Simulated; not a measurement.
**Two states of Sr$_{2}$CoClO$_{3}$**

```
CELL_PARAMETERS angstrom
3.95004 0.00000 0.00000
0.00000 3.95004 0.00000
0.00000 0.00000 14.48275
ATOMIC_POSITIONS crystal
O 0.25000 0.25000 0.07450
O 0.75000 0.75000 0.92550
Co 0.25000 0.25000 0.20690
Co 0.75000 0.75000 0.79310
Sr 0.75000 0.75000 0.34420
Sr 0.25000 0.25000 0.65580
Sr 0.75000 0.75000 0.09810
Sr 0.25000 0.25000 0.90190
Cl 0.25000 0.25000 0.42470
Cl 0.75000 0.75000 0.57530
O 0.25000 0.75000 0.22960
O 0.75000 0.25000 0.22960
O 0.75000 0.25000 0.77040
O 0.25000 0.75000 0.77040
```

Level: PBE, with U_eff = 6.38 eV on Co d (all-electron-ortho-atomic projectors); 420 eV; 6×6×2 Γ-centred mesh; fermi-dirac occupations (width 0.1 eV); the program, fixed geometry.

State A: Co3 up, Co4 up (collinear spin). State B: Co3 up, Co4 down (collinear spin).

Question: Compare the two self-consistent states.

Answer: State A is lower by 3.1 meV an atom at zero smearing; in free energy at this smearing B lies +2.2 meV an atom from A. So small a gap isn't resolved on this mesh where a state is a metal.

```
state  free energy (meV/atom)  largest moment in a small sphere (μB)  net moment (μB/cell)  gap on mesh (eV)  pressure (GPa)  largest force (eV/Å)
    A                     0.0                                   2.24                  4.07             metal             0.7                  0.69
    B                     2.2                                   2.24                  0.00             metal             0.8                  0.68
```

Origin: a database entry at a rescaled volume. Caveats: the state breaks the symmetry of the cell; another magnetic order, which this cell may not hold, can open a gap.

Time and hardware: of two timed runs behind this (inputs of 14 atoms), the shorter took 8 min of wall time and the longer 13 min, on 2 threads (processor not recorded). Launch command: `dft run input.yaml --threads 2 --pin off --max-ram 5120MiB --backend cpu --events-out ev --progress --plain --runs-dir out`. The program was a development build.
